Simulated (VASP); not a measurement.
Crystal: VH2.

```
V H
1.0
     0.00000    2.13550    2.13550
     2.13550    0.00000    2.13550
     2.13550    2.13550    0.00000
V H
1 2
Direct
  0.00000 0.00000 0.00000
  0.75000 0.75000 0.75000
  0.25000 0.25000 0.25000
```

Base run:

| Quantity | Value |
| --- | --- |
| Program | VASP 6.6.1 |
| Functional | PBE |
| Potentials or basis | VASP PAW PBE potentials, release 64 (V_sv, H) |
| Cutoff | 520 eV |
| k mesh | 11 × 11 × 11 |
| Occupations | fermi-dirac, width 0.05 eV |
| Spin | collinear spin, ferromagnetic start |
| Starting moments | [2.0, 0.0, 0.0] μB |

Its results: band gap on the k mesh none (metal or under the smearing width); pressure -6.8 GPa; net moment 0.00 μB per cell.

Problem. The run is repeated on the same cell with these changes: occupations from fermi-dirac, width 0.05 eV to gaussian, width 0.02 eV; further incar settings from ALGO = Normal; EDIFF = 1e-07; NBANDS = 18 to ALGO = Normal; EDIFF = 1e-06; NBANDS = 18. What comes out?

Solution. Band gap on the k mesh none (metal or under the smearing width); pressure -6.9 GPa; net moment -0.11 μB per cell; site moments V -0.10; H +0.00 μB.

Of two timed runs behind this (PBE single point; inputs of 3 atoms), the shorter took 30 s of wall time and the longer 46 s, on one MPI rank of Intel Xeon 6975P-C (Granite Rapids) or Intel Xeon Platinum 8559C (Emerald Rapids). Launch command: `mpirun -np 1 vasp_std > vasp.out`. The hosts were shared with other jobs, which can slow a run.
